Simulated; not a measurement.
# Cu3Pt (Pm-3m) in the unnamed code: convergence with wavefunction cutoff

Aim: find how far wavefunction cutoff must go before the results for Cu3Pt settle, at PBEsol. This setting moves, with any that are tied to it; all else stays.

Program: the unnamed code. These are calculated values, not measurements. Logs are shortened: lines on timing, memory, paths and dates and some standing lists are left out, and cuts for length are marked.

## Step 1: Starting point

The structure is cubic, space group Pm-3m (No. 221). The conventional cell has a = 3.710 Å, b = 3.710 Å, c = 3.710 Å, α = 90.00°, β = 90.00°, γ = 90.00°. Around Pt (site symmetry m-3m) lie 12 Cu at 2.62 Å. Cu (site symmetry 4/mmm) is surrounded by 4 Pt at 2.62 Å and 8 Cu at 2.62 Å.

## Step 2: With wavefunction cutoff 400 eV

input.yaml

```yaml
crystal:
  lattice:
    - [3.71, 0.0, 0.0]
    - [0.0, 3.71, 0.0]
    - [0.0, 0.0, 3.71]
  atoms:
    - { symbol: Pt, position: [0.0, 0.0, 0.0] }
    - { symbol: Cu, position: [0.5, 0.5, 0.0] }
    - { symbol: Cu, position: [0.5, 0.0, 0.5] }
    - { symbol: Cu, position: [0.0, 0.5, 0.5] }
hamiltonian:
  xc: pbesol
  pseudopotentials: { kind: paw, source: jth, xc_functional: pbe }
kpoints:
  mp_grid: { grid: [6, 6, 6] }
scf:
  occupations: { method: gaussian, width: 0.1 }
output:
  forces: true
  stress: true
  eigenvalues: true
basis:
  ecutwfc: "400 eV"
```

Potentials or basis: JTH PAW.

The run is started by

```bash
$ dft run input.yaml --threads 2 --pin off --max-ram 5632MiB --backend cpu --events-out ev --progress --plain --runs-dir out
```

It took 1.3 s on 2 threads of Intel Xeon 6975P-C (Granite Rapids), shared host; peak memory 0.34 GiB.

What came out:

* Free energy: -29793.4261 eV
* Pressure: -6.2 GPa
* Band gap on the k mesh: none (metal or under the smearing width)

## Step 3: With wavefunction cutoff 500 eV

Changes to input.yaml since step 2:

```diff
@@ -22,2 +22,2 @@
 basis:
-  ecutwfc: "400 eV"
+  ecutwfc: "500 eV"
```

Potentials or basis: JTH PAW.

The run is started by

```bash
$ dft run input.yaml --threads 2 --pin off --max-ram 5632MiB --backend cpu --events-out ev --progress --plain --runs-dir out
```

Run time: 1.6 s. Hardware: 2 threads of Intel Xeon 6975P-C (Granite Rapids), shared host; peak memory 0.36 GiB.

What came out:

```yaml
Free_energy: -29793.9260 eV
Pressure: -6.2 GPa
Band_gap_on_the_k_mesh: none (metal or under the smearing width)
```

## Step 4: With wavefunction cutoff 600 eV

Changes to input.yaml since step 3:

```diff
@@ -22,2 +22,2 @@
 basis:
-  ecutwfc: "500 eV"
+  ecutwfc: "600 eV"
```

The run is started by

```bash
$ dft run input.yaml --threads 2 --pin off --max-ram 5632MiB --backend cpu --events-out ev --progress --plain --runs-dir out
```

Run time: 1.5 s. Hardware: 2 threads of Intel Xeon 6975P-C (Granite Rapids), shared host; peak memory 0.4 GiB.

What came out:

* Free energy: -29794.2119 eV
* Pressure: -6.4 GPa
* Band gap on the k mesh: none (metal or under the smearing width)

## Step 5: With wavefunction cutoff 700 eV

Changes to input.yaml since step 4:

```diff
@@ -22,2 +22,2 @@
 basis:
-  ecutwfc: "600 eV"
+  ecutwfc: "700 eV"
```

The run is started by

```bash
$ dft run input.yaml --threads 2 --pin off --max-ram 5632MiB --backend cpu --events-out ev --progress --plain --runs-dir out
```

Run time: 1.7 s. Hardware: 2 threads of Intel Xeon 6975P-C (Granite Rapids), shared host; peak memory 0.43 GiB.

Results:

* Free energy: -29794.2428 eV
* Pressure: -6.4 GPa
* Band gap on the k mesh: none (metal or under the smearing width)

## Step 6: With wavefunction cutoff 850 eV

Changes to input.yaml since step 5:

```diff
@@ -22,2 +22,2 @@
 basis:
-  ecutwfc: "700 eV"
+  ecutwfc: "850 eV"
```

Potentials or basis: JTH PAW.

The run is started by

```bash
$ dft run input.yaml --threads 2 --pin off --max-ram 5632MiB --backend cpu --events-out ev --progress --plain --runs-dir out
```

Wall time 1.9 s (2 threads of Intel Xeon 6975P-C (Granite Rapids), shared host); peak memory 0.45 GiB.

Results (log left out):

```
Free energy            : -29794.2687 eV
Pressure               : -6.4 GPa
Band gap on the k mesh : none (metal or under the smearing width)
```

## Step 7: With wavefunction cutoff 1000 eV

Changes to input.yaml since step 6:

```diff
@@ -22,2 +22,2 @@
 basis:
-  ecutwfc: "850 eV"
+  ecutwfc: "1000 eV"
```

The run is started by

```bash
$ dft run input.yaml --threads 2 --pin off --max-ram 5632MiB --backend cpu --events-out ev --progress --plain --runs-dir out
```

It took 3.5 s on 2 threads of Intel Xeon 6975P-C (Granite Rapids), shared host; peak memory 0.49 GiB.

It converged, with:

```yaml
Free_energy: -29794.2909 eV
Pressure: -6.4 GPa
Band_gap_on_the_k_mesh: none (metal or under the smearing width)
```

## Step 8: With wavefunction cutoff 1200 eV

Changes to input.yaml since step 7:

```diff
@@ -22,2 +22,2 @@
 basis:
-  ecutwfc: "1000 eV"
+  ecutwfc: "1200 eV"
```

The run is started by

```bash
$ dft run input.yaml --threads 2 --pin off --max-ram 5632MiB --backend cpu --events-out ev --progress --plain --runs-dir out
```

Wall time 3.6 s (2 threads of Intel Xeon 6975P-C (Granite Rapids), shared host); peak memory 0.56 GiB.

It converged, with:

* Free energy: -29794.2938 eV
* Pressure: -6.4 GPa
* Band gap on the k mesh: none (metal or under the smearing width)

## Step 9: With wavefunction cutoff 1400 eV

Changes to input.yaml since step 8:

```diff
@@ -22,2 +22,2 @@
 basis:
-  ecutwfc: "1200 eV"
+  ecutwfc: "1400 eV"
```

Potentials or basis: JTH PAW.

The run is started by

```bash
$ dft run input.yaml --threads 2 --pin off --max-ram 5632MiB --backend cpu --events-out ev --progress --plain --runs-dir out
```

Run time: 5 s. Hardware: 2 threads of Intel Xeon 6975P-C (Granite Rapids), shared host; peak memory 0.61 GiB.

It converged, with:

```
Free energy            : -29794.2977 eV
Pressure               : -6.4 GPa
Band gap on the k mesh : none (metal or under the smearing width)
```

## Step 10: With wavefunction cutoff 1700 eV

Changes to input.yaml since step 9:

```diff
@@ -22,2 +22,2 @@
 basis:
-  ecutwfc: "1400 eV"
+  ecutwfc: "1700 eV"
```

Potentials or basis: JTH PAW.

The run is started by

```bash
$ dft run input.yaml --threads 2 --pin off --max-ram 5632MiB --backend cpu --events-out ev --progress --plain --runs-dir out
```

Standard output:

```text
Warning: the checks of this Pt dataset prove no rule for summing its radial tables, as where they were carried onto another mesh than they were made on, and Gregory's rule is taken, under which a leading mesh point left out moves its sums only by what lay on the interval it spanned. That does not make them correct, and they differ from Quantum ESPRESSO's on this file; a re-export a fraction of a mesh step off can move them. hamiltonian.pseudopotentials.radial_quadrature: simpson_from_first_knot sums it by `pw.x`'s rule; on a PAW file no value gives `pw.x`'s numbers. What more to know: hamiltonian.pseudopotentials.radial_quadrature, in the input reference
Warning: the checks of this Cu dataset prove no rule for summing its radial tables, as where they were carried onto another mesh than they were made on, and Gregory's rule is taken, under which a leading mesh point left out moves its sums only by what lay on the interval it spanned. That does not make them correct, and they differ from Quantum ESPRESSO's on this file; a re-export a fraction of a mesh step off can move them. hamiltonian.pseudopotentials.radial_quadrature: simpson_from_first_knot sums it by `pw.x`'s rule; on a PAW file no value gives `pw.x`'s numbers. What more to know: hamiltonian.pseudopotentials.radial_quadrature, in the input reference
Warning: RAYON_NUM_THREADS=2 ignored (pool sized by the plan → 2); use --threads N
Engine: dft, x86_64-unknown-linux-gnu
Pseudopotentials: kind: paw
Pseudopotential: Pt, paw, valence charge 10, recommended cutoff 750 eV (normal), Pt.paw
Pseudopotential: Cu, paw, valence charge 19, recommended cutoff 1350 eV (normal), Cu.paw
Functional definition: PBEsol
  exchange = pbesol_x
  correlation = pbesol_c
Crystal: 4 atoms, lattice volume = 51.065 Å³
Basis set: ecut = 1700 eV, 8217 PW (Γ), exchange–correlation on 100×100×100 points (8 copies of the dense FFT grid, shifted against one another)
Bands: 41, of which v1, the nominal top of the filled ones, is band 34 counted from 1 (33 counted from 0)
Symmetry: 48 space group operations
Space group: Pm-3m (ITA 221), of the structure as read, at distance tolerance 3.7e-5 Å
k-points: 20 of 216
Non-local potential: Pt, projectors of the file, l = 0: 2, l = 1: 2, l = 2: 2
Non-local potential: Cu, projectors of the file, l = 0: 2, l = 1: 2, l = 2: 2
PAW form: soft (Blöchl's): semilocal exchange-correlation on the pseudo side does not see the compensation charge
PAW frozen core: Cu, regenerated for the run's functional, and the local potential with it (the file was generated under x = pbe(κ = 0.804, μ = 0.2195149727645171), c = pbe(β = 0.06672455060314922))
PAW one-centre angular grid: Pt, 590 points (default); XC on 64 Gauss nodes
PAW one-centre angular grid: Cu, 590 points (default); XC on 64 Gauss nodes
Initial density: superposition of atomic densities (chi_scale 0.1, normalization cell, long waves kept (reshape's long-wave potential 0.00 eV rms))
Initial wavefunctions: pseudopotential atomic-orbital guess
Functional: x = pbesol(κ = 0.804, μ = 0.12345679012345678), c = pbesol(β = 0.046)
SCF iter   1: F=—  HF=-29796.979315 eV  |F-HF|=—  |Δ(HF+E_count)|=         —  Δρ=1.45e-1  dr2=9.04e0  ethr=3.10e-3  ⟨swp⟩=8.2  Hψ=4478  notcnv=0  defer=6
preconditioner: auto → Kerker (q_TF=auto, 2.855 Å⁻¹)  [metal: Δε(μ)=0.071 eV  Ē_g=9.038 eV  σ=0.100 eV  W_gap=0.35  n_scr=18 (ndim 8)  ℏωp=34.1 eV  f_vac=0.000  D(μ)=2.09/eV (n_scr^D=18)]
SCF iter   2: F=—  HF=-29794.714368 eV  |F-HF|=—  |Δ(HF+E_count)|=    2.26e0  Δρ=5.19e-2  dr2=1.41e0  ethr=3.10e-3  ⟨swp⟩=3.2  Hψ=1694  notcnv=0  defer=40
preconditioner: auto → Resta (q_TF=auto, 2.855 Å⁻¹)  ε∞=14.1  [insulator: Δε(μ)=0.114 eV  Ē_g=9.428 eV  σ=0.100 eV  W_gap=0.56  n_scr=18 (ndim 8)  ℏωp=34.1 eV  f_vac=0.000  D(μ)=1.15/eV (n_scr^D=6)  ε∞_Penn≈14.1]
SCF iter   3: F=—  HF=-29794.371737 eV  |F-HF|=—  |Δ(HF+E_count)|=   3.43e-1  Δρ=2.13e-2  dr2=2.33e-1  ethr=2.11e-3  ⟨swp⟩=2.0  Hψ=1029  notcnv=0  defer=40
SCF iter   4: F=—  HF=-29794.297084 eV  |F-HF|=—  |Δ(HF+E_count)|=   7.47e-2  Δρ=3.85e-3  dr2=5.41e-3  ethr=3.47e-4  ⟨swp⟩=3.1  Hψ=1343  notcnv=0  defer=40
SCF iter   5: F=—  HF=-29794.299071 eV  |F-HF|=—  |Δ(HF+E_count)|=   1.99e-3  Δρ=1.48e-3  dr2=4.32e-4  ethr=8.08e-6  ⟨swp⟩=2.1  Hψ=1352  notcnv=0  defer=38
SCF iter   6: F=—  HF=-29794.299016 eV  |F-HF|=—  |Δ(HF+E_count)|=   5.41e-5  Δρ=7.02e-4  dr2=3.34e-4  ethr=6.45e-7  ⟨swp⟩=2.0  Hψ=1205  notcnv=0  defer=38
SCF iter   7: F=—  HF=-29794.299019 eV  |F-HF|=—  |Δ(HF+E_count)|=   2.66e-6  Δρ=1.99e-4  dr2=3.00e-5  ethr=4.98e-7  ⟨swp⟩=1.6  Hψ=872  notcnv=0  defer=38
SCF iter   8: F=—  HF=-29794.298917 eV  |F-HF|=—  |Δ(HF+E_count)|=   1.02e-4  Δρ=2.71e-5  dr2=4.77e-7  ethr=4.47e-8  ⟨swp⟩=1.5  Hψ=815  notcnv=0  defer=38
SCF iter   9: F=-29794.298917 eV  HF=-29794.298917 eV  |F-HF|=4.53e-9  |Δ(HF+E_count)|=   2.69e-8  Δρ=4.94e-6  dr2=7.18e-9  ethr=1.49e-10  ⟨swp⟩=12.2  Hψ=4078  notcnv=0
SCF 1 converged in 9 iterations: F = -29794.298917 eV  dr2 = 7.18e-9
SCF converged after 9 iterations
Free energy (F): -29794.298917 eV
Harris-Foulkes:  -29794.298917 eV  (|F-HF|=4.53e-9)
Internal energy: -29794.290021 eV  (E = F + TS)
E sigma→0 (E₀):  -29794.294469 eV
Entropy (-TS):   -0.008896 eV (-2.224 meV/atom)
Fermi energy:    18.336227 eV
--- Per-component energies (eV) ---
  E_band       = -804.531577
  E_kinetic    = 1109.203185
  E_local      = -8768.276714  (includes V_loc(G=0)·N_el)
  E_nonlocal   = -3258.684777
  E_hartree    = 3864.712502
  E_xc         = -299.434604
  E_vxc        = -377.655914  (∫ρ·V_xc dr)
  E_paw        = -12191.240585  (= ΣΔE_a)
  E_vpaw       = 2761.454741  (= ΣTr[D̂ρ^β])
  E_aug_tail   = 0.000315  (compensation charges beyond the density's cutoff)
  E_ewald      = -10251.187380
  E_core_change = 0.618037  (= ΣΔE_core)
  E_smearing   = -0.008896  (= −TS)
  E_closure    = 0.000000  (closes the sum)
  Σ components = -29794.298917   (vs F -29794.298917, Δ=0.00e0)
--- Forces (eV/Å), atoms counted from 1 ---
  atom   1  Pt     0.00000000     0.00000000     0.00000000
  atom   2  Cu     0.00000000    -0.00000000     0.00000000
  atom   3  Cu     0.00000000    -0.00000000    -0.00000000
  atom   4  Cu     0.00000000     0.00000000    -0.00000000
  max |Σ_I F_I| component: 1.38e-28 eV/Å
--- Stress (GPa, compression-positive) ---
       -6.439276       0.000000       0.000000
        0.000000      -6.439276       0.000000
        0.000000       0.000000      -6.439276
  P = ⅓ Tr σ = -6.4393 GPa (-64.393 kbar)
--- Band table (eV; the first three rows and the last of 20) ---
  k-point 0: bands = ["-93.4451", "-93.4354", "-93.4354", "-50.9944", "-50.9944", "-50.9944", "-50.9582", "-50.9582", "-50.9582", "-50.9403", "-50.9403", "-50.9403", "9.1647", "13.0003", "13.0003", "13.8656", "13.8656", "13.8656", "14.0958", "15.7650", "15.7650", "15.7650", "16.6620", "16.6620", "17.1202", "17.2492", "17.2492", "17.2492", "17.7652", "17.7652", "18.3066", "18.3066", "18.3066", "20.2286", "20.2286", "20.2286", "25.5260", "27.2483", "27.2483", "30.1425", "30.1425"]
  k-point 1: bands = ["-93.4445", "-93.4360", "-93.4354", "-50.9925", "-50.9925", "-50.9910", "-50.9587", "-50.9587", "-50.9583", "-50.9441", "-50.9418", "-50.9418", "9.5080", "13.1363", "13.1589", "13.9628", "13.9834", "13.9834", "14.1858", "15.6551", "15.8514", "15.8514", "16.5692", "16.6922", "16.8786", "16.8786", "17.0308", "17.2494", "17.5333", "17.6539", "17.7032", "17.7032", "18.2947", "18.8577", "21.3028", "21.3028", "26.0698", "26.9569", "28.7519", "29.7930", "29.7930"]
  k-point 2: bands = ["-93.4430", "-93.4374", "-93.4354", "-50.9880", "-50.9880", "-50.9814", "-50.9603", "-50.9603", "-50.9585", "-50.9541", "-50.9448", "-50.9448", "10.4747", "13.0983", "13.5312", "14.2113", "14.3274", "14.3274", "14.5031", "15.3802", "15.9909", "15.9909", "16.1084", "16.1084", "16.3329", "16.6492", "16.7058", "16.8178", "17.0746", "17.0746", "17.2498", "17.3916", "17.4491", "18.2723", "23.2188", "23.2188", "26.4023", "26.4551", "27.8615", "27.8615", "28.6788"]
  k-point 19: bands = ["-93.4386", "-93.4386", "-93.4386", "-51.0150", "-50.9845", "-50.9845", "-50.9845", "-50.9473", "-50.9473", "-50.9394", "-50.9394", "-50.9394", "12.8840", "12.8840", "12.8840", "13.6046", "15.4507", "15.4507", "15.7252", "15.7252", "15.7252", "15.8181", "15.8181", "15.8181", "17.1261", "17.1261", "17.1261", "17.5354", "17.6638", "17.6638", "17.6638", "17.9070", "17.9070", "17.9641", "17.9641", "17.9641", "22.1427", "23.8281", "23.8281", "23.8281", "37.7238"]
```

It took 5.3 s on 2 threads of Intel Xeon 6975P-C (Granite Rapids), shared host; peak memory 0.7 GiB.

Results:

```yaml
Free_energy: -29794.2989 eV
Pressure: -6.4 GPa
Band_gap_on_the_k_mesh: none (metal or under the smearing width)
```

## Step 11: Summary

```
wavefunction cutoff  energy less the tightest run, at zero smearing (meV/atom)  pressure (GPa)  SCF cycles  CPU time (s)  peak memory (GiB)
             400 eV                                                     218.21           -6.21           9           2.4               0.34
             500 eV                                                      93.24           -6.23           9           2.9               0.36
             600 eV                                                      21.76           -6.40           9           2.8                0.4
             700 eV                                                      14.02           -6.39           9             3               0.43
             850 eV                                                       7.55           -6.42           9           3.5               0.45
            1000 eV                                                       2.01           -6.43           9           6.5               0.49
            1200 eV                                                       1.28           -6.43           9           6.7               0.56
            1400 eV                                                       0.31           -6.44           9           9.7               0.61
            1700 eV                                                       0.00           -6.44           9            10                0.7
```

Against the tightest run, the energy stays within 1 meV/atom from 1400 eV on; the pressure stays within 0.1 GPa from 600 eV on. The tightest run that finished is the yardstick and may itself not be fully converged.
